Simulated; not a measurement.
## Si as a substitutional atom in several crystals

Calculated with a plane-wave PAW code (scalar-relativistic, PAW set soft_2), not measured. Atoms are relaxed in small periodic supercells at the host's cell. Formation energies are those of the neutral defect, with atoms from and to the elements' standard states and no corrections; they are left out where an element with a U changes, an open 4f shell is known to end too high at times, atoms moved far or the cell holds a carrier in a band. Distances are those to the atoms of the nearest element, out to 1.25 times the shortest (mean and range); atoms of other elements can lie among them. They are left out where the atom moved off its site or the cell is too small to hold the shell. Moments under 0.05 μB aren't shown.

| host | gap of the host (eV) | method | host atoms | formation energy (eV) | moment on the added atom (μB) | nearest element, host → defect (Å) | notes |
| --- | --- | --- | --- | --- | --- | --- | --- |
| Al2O3 (group 167), on Al | 6.0 | PBEsol | 40 | 5.05 | 0.19 | 6 O: 1.92 (1.86 to 1.97) → 2.01 (1.77 to 2.25) | a |
| Al2O3 (group 167), on Al | 5.9 | PBE | 40 | 5.07 | 0.18 | 6 O: 1.93 (1.87 to 1.99) → 2.04 (1.76 to 2.31) | a |
| AlN (group 186), on Al | 4.1 | PBEsol | 36 | – | – | 4 N: 1.89 → 1.79 | a c |
| HfO2 (group 14), on Hf | 4.0 | PBE | 24 | 4.33 | – | 7 O: 2.16 (2.05 to 2.27) → 2.08 (1.72 to 2.94) | b |
| AlN (group 186), on Al | 4.0 | PBE | 36 | – | – | 4 N: 1.91 → 1.80 | a c |
| HfO2 (group 14), on Hf | 4.0 | PBEsol | 24 | 4.24 | – | 7 O: 2.14 (2.04 to 2.23) → 2.05 (1.73 to 2.90) | b |
| ZrO2 (group 14), on Zr | 3.6 | PBE | 24 | 4.16 | – | 7 O: 2.17 (2.06 to 2.30) → 2.08 (1.71 to 2.96) | b |
| ZrO2 (group 14), on Zr | 3.6 | PBEsol | 24 | ? | – | ? | b |

Notes: a, atoms kept the symmetry of the start, so a distorted state could lie lower; b, one start alone; c, the neutral cell holds a carrier in a band of the host.

Problem. What does the calculation give for the withheld row?

Solution. formation energy (eV): 4.10; nearest element, host → defect (Å): 7 O: 2.15 (2.05 to 2.25) → 2.06 (1.72 to 2.92).

Among the PBEsol rows the formation energy rises in the order ZrO2 (group 14), on Zr (4.10), HfO2 (group 14), on Hf (4.24), Al2O3 (group 167), on Al (5.05).

Caveats: small cells.

Cost: 41 of the runs behind this needed 0.78 s to 1.8 min of wall time each (median 12 s), on 8 threads of various Arm Neoverse and Intel Xeon processors. For example: PBE single point (4 runs, 24 to 40 atoms), 1.1 to 2.1 s each; PBEsol single point (4 runs, 24 to 40 atoms), 2.3 to 3.6 s each; PBEsol cell relaxation (4 runs, 4 to 12 atoms), 2.8 to 44 s each; PBE relaxation (6 runs, 24 to 40 atoms), 5.6 to 62 s each; PBEsol relaxation (6 runs, 24 to 40 atoms), 7.2 s to 1.8 min each; PBEsol phonon run (2 runs), 6.5 to 80 s each. Each time covers all that its run computed. The machines were shared, and the program was a development build.
